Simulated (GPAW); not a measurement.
# SbAs (R3m) in GPAW: further runs

The runs below take SbAs through single point, relaxation of cell and atoms, with PBE, PBE+D3(BJ), r2SCAN+D3(BJ).

All numbers are computed with GPAW 26.7.0; they aren't measurements. Logs are shortened: lines on timing, memory, paths and dates and some standing lists are left out, and cuts for length are marked. The log counts tension as positive stress, the text compression.

## (1) The structure

Symmetry: R3m, No. 160, trigonal system. Conventional cell: a = 4.065 Å, b = 4.065 Å, c = 11.150 Å, α = 90.00°, β = 90.00°, γ = 120.00°. Sb (site symmetry 3m) is surrounded by 3 As at 2.73 Å. Around As (site symmetry 3m) lie 3 Sb at 2.73 Å.

The cell is a database's computed one.

## (2) Single point, PBE

Input file run.py:

```python
from ase import Atoms
from ase.dft.bandgap import bandgap
from ase.io import write
from ase.units import Bohr, GPa
from gpaw import GPAW, PW
from gpaw.elf import elf_from_dft_calculation

atoms = Atoms(['Sb', 'As'],
              cell=[[2.0327141219, 1.1735880455, 3.7165943],
                    [-2.0327141219, 1.1735880455, 3.7165943],
                    [0.0, -2.3471760909, 3.7165943]],
              scaled_positions=[[0.77090159, 0.77090159, 0.77090159],
                                [0.22910041, 0.22910041, 0.22910041]],
              pbc=True)

calc = GPAW(mode=PW(600),
            xc='PBE',
            kpts={'size': (8, 8, 8), 'gamma': True},
            occupations={'name': 'methfessel-paxton', 'order': 0, 'width': 0.028000000000000004},
            nbands=19,
            convergence={'density': 1e-05, 'energy': 1e-05},
            maxiter=150,
            txt='gpaw.txt')
atoms.calc = calc
energy = atoms.get_potential_energy()
forces = atoms.get_forces()
stress = atoms.get_stress()
calc.write('gs.gpw')
write('result.traj', atoms)
print(f'Energy: {energy:.6f} eV')
print('Forces (eV/A):')
print(forces.round(4))
print('Stress (GPa):', (stress / GPa).round(3))
print('Fermi level:', round(calc.get_fermi_level(), 4), 'eV')
print(f'Gap: {bandgap(calc)[0]:.4f} eV, direct: {bandgap(calc, direct=True)[0]:.4f} eV')

# fields on the real-space grid
write('density.cube', atoms, data=calc.get_pseudo_density() * Bohr**3)
write('potential.cube', atoms, data=calc.get_electrostatic_potential())
write('elf.cube', atoms, data=elf_from_dft_calculation(calc).data)
```

Potentials or basis: GPAW PAW data sets (gpaw-data 1.2.1), pw.

On the command line:

```sh
$ OMP_NUM_THREADS=1 python run.py
```

gpaw.txt:

```text
__  _  _
 | _ |_)|_||  |
 |__||  | ||/\| - 26.7.0

Input parameters:
  mode=PW(ecut=600.0),
  convergence={'density': 1e-05, 'energy': 1e-05},
  kpts=MonkhorstPack(size=(8, 8, 8), gamma=True),
  maxiter=150,
  nbands=19,
  occupations=Occupations(name='methfessel-paxton', order=0, width=0.028000000000000004),
  xc=XC(name='PBE')

Diagonalizing LCAO Hamiltonian
Converting LCAO to pw mode

       Sb

       As

Atoms  # Å, Bohr magnetons
|   | symbol |         x |        y |        z |    initial magnetic moments |
|---|--------|-----------|----------|----------|-----------------------------|
| 0 |     Sb | -0.000000 | 0.000000 | 8.595385 | ( 0.0000,  0.0000,  0.0000) |
| 1 |     As |  0.000000 | 0.000000 | 2.554420 | ( 0.0000,  0.0000,  0.0000) |

Unit cell  # Å
| periodic |         x |         y |        z |  lengths |    angles |
|----------|-----------|-----------|----------|----------|-----------|
|      yes |  2.032714 |  1.173588 | 3.716594 | 4.395715 | 55.088154 |
|      yes | -2.032714 |  1.173588 | 3.716594 | 4.395715 | 55.088154 |
|      yes |  0.000000 | -2.347176 | 3.716594 | 4.395715 | 55.088154 |

Number of symmetries: 6
Symmetry operations  # r_c * U_cc + t_c -> r_c
|   | kind |            matrix            |
|---|------|------------------------------|
| 0 |  E   |  1, 0, 0,  0, 1, 0,  0, 0, 1 |
| 1 |  σ   |  1, 0, 0,  0, 0, 1,  0, 1, 0 |
| 2 |  σ   |  0, 1, 0,  1, 0, 0,  0, 0, 1 |
| 3 |  C3  |  0, 1, 0,  0, 0, 1,  1, 0, 0 |
| 4 |  C3  |  0, 0, 1,  1, 0, 0,  0, 1, 0 |
| 5 |  σ   |  0, 0, 1,  0, 1, 0,  1, 0, 0 |

BZ-sampling:
  Number of BZ points: 512
  Number of IBZ points: 65

  Monkhorst-Pack size: [8, 8, 8]
  Monkhorst-Pack shift: [0.0625, 0.0625, 0.0625]

K-points  # in reciprocal-cell coordinates
|     |                                coordinates |     weight |
|-----|--------------------------------------------|------------|
|   0 | (  0.00000000,   0.00000000,   0.00000000) | 0.00195312 |
|   1 | (  0.12500000,   0.00000000,  -0.12500000) | 0.01171875 |
|   2 | (  0.12500000,   0.00000000,   0.00000000) | 0.01171875 |
|   3 | (  0.12500000,   0.12500000,  -0.12500000) | 0.01171875 |
|   4 | (  0.12500000,   0.12500000,   0.00000000) | 0.01171875 |
|   5 | (  0.12500000,   0.12500000,   0.12500000) | 0.00390625 |
|   6 | (  0.25000000,  -0.12500000,  -0.12500000) | 0.01171875 |
|   7 | (  0.25000000,   0.00000000,  -0.25000000) | 0.01171875 |
|   8 | (  0.25000000,   0.00000000,  -0.12500000) | 0.02343750 |
|   9 | (  0.25000000,   0.00000000,   0.00000000) | 0.01171875 |
| ... |                                            |            |
|  64 | (  0.50000000,   0.50000000,   0.50000000) | 0.00195312 |

Plane wave coefficients: 1809
Cutoff: 600.0 eV

Spin-components: 1 (collinear spins)
Bands:           19
Projectors:      11
Spin-degeneracy: 2
Datatype:        complex128

Parallelization:
  kpt:    1
  domain: 1
  band:   1

Density:
  Valence electrons: 20.0
  Components: 1
  Grid points: [25 25 25]
  Charge: 0.0  # |e|

Potential:
  Grid points: [25 25 25]

species:
  Sb:
    name:    Antimony
    Z:       51.0
    valence: 15
    core:    36
    charge:  0.0  # [|e|]
    compensation charges:
      type: gauss
      rc: 0.36  # [Å]
      lmax: 2
    cutoffs:
      filter: 2.23  # [Å]
      core: 2.23  # [Å]
    projectors
    | kind |    occ | energy [eV] | rcut [Å] |
    |------|--------|-------------|----------|
    |   5s |  2.000 |     -12.815 |    1.154 |
    |   5p |  3.000 |      -4.830 |    1.233 |
    |   4d | 10.000 |     -33.514 |    1.196 |
    |    s |        |      14.396 |    1.154 |
    |    p |        |      22.381 |    1.233 |
    |    d |        |      -6.303 |    1.196 |

    Using partial waves for Sb as LCAO basis

  As:
    name:    Arsenic
    Z:       33.0
    valence: 5
    core:    28
    charge:  0.0  # [|e|]
    compensation charges:
      type: gauss
      rc: 0.33  # [Å]
      lmax: 2
    cutoffs:
      filter: 1.87  # [Å]
      core: 2.96  # [Å]
    projectors
    | kind |    occ | energy [eV] | rcut [Å] |
    |------|--------|-------------|----------|
    |   4s |  2.000 |     -14.487 |    1.058 |
    |   4p |  3.000 |      -5.196 |    1.058 |
    |    s |        |      12.725 |    1.058 |
    |    p |        |      22.016 |    1.058 |
    |    d |        |       0.000 |    1.058 |

    Using partial waves for As as LCAO basis

Reference energy: -237784.531848  # eV

eigensolver:
  PPCG
  Converge bands: occupied
  niter=2

density mixing:
  MSR1-Mixer
  Pratt-step length: 0.05
  Maximum mixing coefficient: 0.75
  Old densities: 10
  SVD Regularization: 0.005
  Good broyden scale: 1.0
  Trust region scale: 1.0
  Backstep threshold: 4.0
  History deletion threshold: 6.0
  Fourier metric: weight=20.0, sigma=0.015

occupation numbers:
  Methfessel-Paxton:
    width: 0.0280  # eV
    order: 0

poisson solver:
  ecut: 4800.0  # eV

xc functional:
  name: PBE with 2 nearest neighbor stencil

convergence criteria:
- Maximum integral of absolute [dens]ity change: 1e-05 electrons / valence electron
- Maximum [total energy] change in last 3 cyles: 1e-05 eV / valence electron
- Maximum integral of absolute [eigenst]ate change: 4e-08 eV^2 / valence electron
maximum number of iterations: 150

SCF iterations
|iter     | |      energy | eigst |  dens |
|---------|-|-------------|-------|-------|
|iter:   1| |   -9.148733 | +0.17 |       |
|iter:   2| |   -9.140259 | -2.01 | -1.40 |
|iter:   3| |   -9.106242 | -2.53 | -1.44 |
|iter:   4| |   -9.105055 | -3.27 | -1.95 |
|iter:   5| |   -9.105130 | -4.58 | -2.76 |
|iter:   6| |   -9.105153c| -5.48 | -3.19 |
|iter:   7| |   -9.105154c| -6.53 | -3.96 |
|iter:   8| |   -9.105154c| -7.41c| -4.57 |
|iter:   9| |   -9.105154c| -8.36c| -5.44c|

Converged in 9 steps
Energy contributions relative to reference atoms: (reference = -237784.531848)

Energy contributions:
  Kinetic:           8.725838
  Coulomb:          -9.456204
  Zero:              0.159983
  External:          0.000000
  Xc:               -8.534679
  Entropy:          -0.000185
  Spinorbit:         0.000000
  ----------------------------
  Free energy:      -9.105247
  Extrapolated:     -9.105154

dipole moment: (-0.000000, 0.000000, 3.319004)  # |e|*Ang

Fermi level: 6.702
Eigenvalues  # (at kpt = [0.000, 0.000, 0.000])
| band index |      eig [eV] | occ [0-2] |
|------------|---------------|-----------|
|          0 |       -22.832 |     2.000 |
|        ... |               |           |
|          2 |       -22.802 |     2.000 |
|          3 |       -22.802 |     2.000 |
|          4 |       -22.794 |     2.000 |
|          5 |        -6.974 |     2.000 |
|          6 |         1.094 |     2.000 |
|          7 |         4.350 |     2.000 |
[... 9 lines left out ...]
|         17 |        14.546 |     0.000 |
|         18 |        14.546 |     0.000 |

No gap
No difference between direct/indirect transitions

Forces  # eV/Ang
|       x |        y |        z |
|---------|----------|----------|
| 0.00000 | -0.00000 | -0.16192 |  # Sb   0
| 0.00000 |  0.00000 |  0.16181 |  # As   1

Stress tensor  # eV/Ang^3
|         x |         y |         z |
|-----------|-----------|-----------|
| -0.007501 | -0.000000 |  0.000000 |
| -0.000000 | -0.007501 |  0.000000 |
| -0.000000 |  0.000000 | -0.003423 |

# Writing to gs.gpw (mode='')
```

Wall time 35 s (1 thread of Arm Neoverse V1, shared host); peak memory 0.2 GiB.

Results:

```yaml
Free_energy: -9.1052 eV
Pressure: 1.0 GPa
Largest_force: 0.162 eV/Å
Band_gap_on_the_k_mesh: none (metal or under the smearing width)
```

Forces on the atoms (eV/Å):
```
Sb   0.000  0.000 -0.162
As   0.000  0.000  0.162
```

The run has no spin-orbit coupling, so splittings on Sb are missing.

(Continued in part 2 of 2.)
